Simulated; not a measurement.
## Epitaxial strain in Ca: moduli and critical thickness

These are results of DFT PBEsol, scalar-relativistic, plane waves, PAW, not measurements. Run with 420 eV cutoff, 12×12×8 k-mesh, Gaussian smearing of 0.10 eV, no spin polarisation.

Reference structure (relaxed):

```
CELL_PARAMETERS angstrom
3.85241 0.00000 0.00000
-1.92620 3.33628 0.00000
0.00000 0.00000 6.34099
ATOMIC_POSITIONS crystal
Ca 0.66667 0.33333 0.75000
Ca 0.33333 0.66667 0.25000
```

The a-b plane is strained alike in both directions, as on a substrate, while c and the atoms relax within the symmetry that the strain leaves. Stress is positive in compression; energies are free energies at the smearing used, per atom. In a metal the modulus and the response of c depend on the k mesh and the smearing, and in simple metals such as Al they can be off by tens of per cent.

| strain (%) | c (Å) | σ in plane (GPa) | ΔE (meV/atom) |
| --- | --- | --- | --- |
| -4.5 | 6.4316 | 2.39 | 25.14 |
| -3.0 | 6.4025 | 1.49 | 10.80 |
| -1.5 | 6.3712 | 0.70 | 2.62 |
| +0.0 | 6.3410 | 0.00 | 0.00 |
| +1.5 | 6.3117 | -0.61 | 2.41 |
| +3.0 | 6.2764 | -1.14 | 9.26 |
| +4.5 | 6.2227 | -1.54 | 19.78 |

Q: Get the biaxial modulus twice, from the stresses and from the energies of the innermost pair.

A: From stress: M = −Δσ/Δε = (0.70 − (-0.61)) / 0.030 = 44 GPa. Two in-plane directions each store σε/2, so the energy density is Mε²: M = (mean ΔE)/(V ε²) = 2.51 meV / (40.749 Å³ × 0.015²) × 0.16022 GPa Å³/meV = 44 GPa. The two agree.

Q: How well does Mε², with M from the stresses, predict the outermost points?

A: 22.6 meV predicted against 25.1 computed at -4.5 %; 22.6 meV predicted against 19.8 computed at +4.5 %. Compression costs more than stretching, the usual sign of bonds that stiffen as they shorten.

Q: How does c respond, and up to what thickness can a film with 1 % or 2 % misfit stay coherent on a thick substrate?

A: c answers with ε_c = −0.31 ε. In an isotropic solid that ratio is 2ν/(1 − ν), so ν = r/(2 + r) = 0.14. A film of thickness h stores Mε²h per area, 4.4 mJ/m² per nm at 1 %. The Matthews–Blakeslee balance for pure edge misfit dislocations, h = b/(8πf(1 + ν)) × (ln(h/b) + 1), with b taken as the in-plane vector a = 3.85 Å, solved by iteration, gives 4.7 nm at f = 1 % and 1.7 nm at 2 %. This is an isotropic estimate in which the moduli cancel; the real Burgers vector, glide system, anisotropy and slow kinetics can shift it by a factor of a few, mostly upward.

This form isn't the element's structure at ambient conditions.

Wall time of the runs with 2 atoms in the input, where recorded: PBEsol single point, 5.7 s; PBEsol cell relaxation (6 runs), 22 to 26 s each. They ran on one thread (processor not recorded). This isn't a like-for-like benchmark. The program was a development build.
